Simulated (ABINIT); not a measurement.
Sr2HN:

```xyz
4
Lattice="1.9067 1.1009 6.3023 -1.9067 1.1009 6.3023 0.0000 -2.2017 6.3023" Properties=species:S:1:pos:R:3 pbc="T T T"
Sr    0.0000    0.0000    4.5139
Sr    0.0000    0.0000   14.3929
N     0.0000    0.0000    9.4534
H     0.0000    0.0000    0.0000
```

The cell comes from a database or a generator and needn't be the stable form of this composition.

* Program: ABINIT 10.8.3 (patched build)
* Task: single point
* Functional: PBE
* Potentials or basis: JTH PAW PBE v2.0
* Cutoff: 707 eV
* k mesh: 8 × 8 × 8
* Occupations: fermi-dirac, width 0.05 eV
* Spin: no spin polarisation

On this cell: pressure 0.3 GPa; largest force 0.009 eV/Å; band gap on the k mesh 1.82 eV, direct.

The same run follows on a disturbed copy (atoms moved at random, drawn with an rms of 0.05 Å):

```
CELL_PARAMETERS angstrom
1.90675 1.10086 6.30226
-1.90675 1.10086 6.30226
0.00000 -2.20172 6.30226
ATOMIC_POSITIONS crystal
Sr 0.23345 0.22548 0.25255
Sr 0.76060 0.75964 0.76152
N 0.49623 0.49465 0.51462
H 0.98746 0.00917 0.99535
```

What does the disturbed cell give?

The energy moves by +4.9 meV/atom; pressure 0.6 GPa; largest force 0.450 eV/Å; band gap on the k mesh 1.82 eV, indirect (least direct gap 1.82 eV).

Forces in eV/Å, atoms in the order of the input:
```
Sr  -0.042  0.072  0.289
Sr   0.010 -0.083  0.027
N   -0.002  0.046 -0.447
H    0.034 -0.036  0.131
```

Stress tensor (GPa, compression positive):
```
 0.49 -0.01 -0.12
-0.01  0.51  0.34
-0.12  0.34  0.91
```

A k mesh can miss the band edges.

Of two timed runs behind this (PBE single point; inputs of 4 atoms), the shorter took 5 min of wall time and the longer 20 min, on one thread of Arm Neoverse V2. Launch command: `abinit run.abi > log 2>&1`. The hosts were shared with other jobs, which can slow a run.
